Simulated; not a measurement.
# InGaAs2 under pressure: fit and missing row

InGaAs2, P-4m2, a = 4.144 Å, c = 5.904 Å. The structure is a Materials Project entry; whether it is the stable form wasn't checked. The program: PBEsol, PAW, 420 eV, Γ-centred 10×10×8 mesh on 4 atoms, Gaussian smearing 0.10 eV; no spin polarisation. Cell and atoms are relaxed at each pressure, and no other structure is tried, so the rows at high pressure may lie past a change of phase.

| V (Å³/atom) | P (GPa) |
| --- | --- |
| 18.477 | 40.00 |
| ? | 20.02 |
| 22.413 | 10.00 |
| 23.637 | 5.00 |
| 24.580 | 2.00 |
| 25.348 | -0.02 |
| 26.253 | -2.00 |

Question: Take V0 = 25.348 Å³/atom, count pressures from its P0 = -0.02 GPa, fit the third-order Birch–Murnaghan form to the other rows, and predict the missing volume.

Answer: With the Eulerian strain f = ½[(V0/V)^(2/3) − 1] and y = (P − P0)/[3f(1 + 2f)^(5/2)], the form is the line y = B0 + 1.5 B0 (B0′ − 4) f. Rows (f, y): 0.11732, 67.1; 0.04275, 63.6; 0.02385, 62.4; 0.01036, 61.7; -0.01156, 60.5. Means f = 0.03654, y = 63.060; Σ(Δf)² = 0.009724, ΣΔfΔy = 0.4968; the slope is their ratio. y = 61.19 + 51.09 f GPa, so B0 = 61.2 GPa and B0′ = 4 + 2 × (51.09)/(3 × 61.19) = 4.56. P = 20.02 GPa is met at f = 0.07314 (y = 64.93), so V = V0 (1 + 2f)^(−3/2) = 20.654 Å³/atom. The run gave 20.670 Å³/atom, so the fit is 0.016 Å³/atom too low, 0.21 % of the span of the series, against an rms of 0.004 Å³/atom on the fitted rows. A fourth-order term fitted to the same rows gives P = 19.95 GPa at this row's volume (the line 19.91, the run 20.02), which recovers part of the miss.

The mesh isn't the same in all rows (10×10×8, 12×12×8).

The crystal stiffens steadily under compression: y rises with f through every fitted row, and B0′ comes out above 4. This is the usual behaviour of a tetrahedral semiconductor. The open network leaves room to compress, but shortening the In–As and Ga–As bonds meets a steeply growing overlap repulsion. A B0 of 61.2 GPa is reasonable for this compound, since InAs is softer than GaAs and the ordered cell contains both kinds of bond.

The missing row tests interpolation across a wide gap. The row at 40.00 GPa largely fixes the slope, so a small rms on the fitted rows says little about the error between 10.00 and 40.00 GPa. There the computed crystal is slightly stiffer than the line, which suggests a weak downward curvature of y with f. The fourth-order term recovers less than half of the pressure miss, so the rest probably reflects still higher orders or small numerical differences in the stress. Volumes alone don't show how the compression is shared between a and c.

Cost: 11 of the runs behind this (inputs of 4 atoms) took 88 s to 8 min of wall time each (median 4.1 min), on one thread of AMD EPYC (Zen 3) or Arm Neoverse V1. Among them: PBEsol cell relaxation, 3.7 min. Launch command: `dft run input.yaml --threads 1 --pin off --max-ram 2560MiB --backend cpu --events-out ev --progress --plain --runs-dir out`. The hosts were shared, so the times are rough. The program was a development build.
